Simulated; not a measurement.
Here is a calculation.

input.yaml

```yaml
crystal:
  lattice:
    - [0.0, 3.265142, 3.265142]
    - [3.265142, 0.0, 3.265142]
    - [3.265142, 3.265142, 0.0]
  atoms:
    - { symbol: Sn, position: [0.0, 0.0, 0.0] }
    - { symbol: S, position: [0.25, 0.25, 0.25] }
hamiltonian:
  xc: revpbe
  pseudopotentials: { kind: paw }
kpoints:
  mp_grid: { grid: [7, 7, 7] }
  band_path:
    path:
      - [[0.0, 0.0, 0.0], [0.5, 0.0, 0.5], [0.5, 0.25, 0.75], [0.375, 0.375, 0.75], [0.0, 0.0, 0.0], [0.5, 0.5, 0.5], [0.625, 0.25, 0.625], [0.5, 0.25, 0.75], [0.5, 0.5, 0.5], [0.375, 0.375, 0.75]]
      - [[0.625, 0.25, 0.625], [0.5, 0.0, 0.5]]
    npoints: 14
scf:
  occupations: { method: fermi_dirac, width: 0.05 }
  n_extra_bands: 6
output:
  forces: true
  stress: true
  eigenvalues: true
  fatbands: false
```

Potentials or basis: built-in PAW.

Run with:

```bash
$ dft run input.yaml --threads 2 --pin off --max-ram 5632MiB --backend cpu --events-out ev --progress --plain --runs-dir out
```

Estimate the band gap along the path.

0.27 eV, indirect (least direct gap 0.82 eV).

What does it give for the band gap on the k mesh?

0.49 eV, indirect (least direct gap 0.88 eV).

Predict the pressure.

0.9 GPa.

Levels at the corners of the path, in eV from the valence-band top:
| point | band 7 | band 8 | band 9 | band 10 | band 11 | band 12 | band 13 | band 14 |
| --- | --- | --- | --- | --- | --- | --- | --- | --- |
| Γ | -4.96 | -2.40 | -2.40 | -2.40 | 1.82 | 1.82 | 1.82 | 5.69 |
| X | -7.31 | -3.53 | -3.53 | -0.54 | 0.27 | 4.49 | 4.49 | 5.70 |
| W | -7.27 | -3.81 | -3.73 | 0.00 | 2.03 | 2.22 | 4.29 | 5.50 |
| K | -7.25 | -3.96 | -3.33 | -0.42 | 1.37 | 3.61 | 3.84 | 5.52 |
| Γ | -4.96 | -2.40 | -2.40 | -2.40 | 1.82 | 1.82 | 1.82 | 5.69 |
| L | -7.04 | -2.87 | -2.87 | -2.00 | 2.52 | 2.52 | 3.25 | 7.11 |
| U | -7.25 | -3.96 | -3.33 | -0.42 | 1.37 | 3.61 | 3.84 | 5.52 |
| W | -7.27 | -3.81 | -3.73 | 0.00 | 2.03 | 2.22 | 4.29 | 5.50 |
| L | -7.04 | -2.87 | -2.87 | -2.00 | 2.52 | 2.52 | 3.25 | 7.11 |
| K | -7.25 | -3.96 | -3.33 | -0.42 | 1.37 | 3.61 | 3.84 | 5.52 |
| U | -7.25 | -3.96 | -3.33 | -0.42 | 1.37 | 3.61 | 3.84 | 5.52 |
| X | -7.31 | -3.53 | -3.53 | -0.54 | 0.27 | 4.49 | 4.49 | 5.70 |

Caveat: the k mesh misses the band edges, so the gap on the mesh is wider than the one along the path; spin-orbit coupling is left out, which moves the levels of the heavy elements; the PAW data sets come from PBE, with cores solved anew for the run's functional, which leaves a small shift of forces and pressure.

Cost: the revPBE band structure behind this (2 atoms in its input) needed 8.9 s of wall time on 2 threads of Intel Xeon at 2.5 GHz (Skylake/Cascade Lake), with a peak memory of 0.38 GiB. The host was shared with other jobs. The program was a development build.
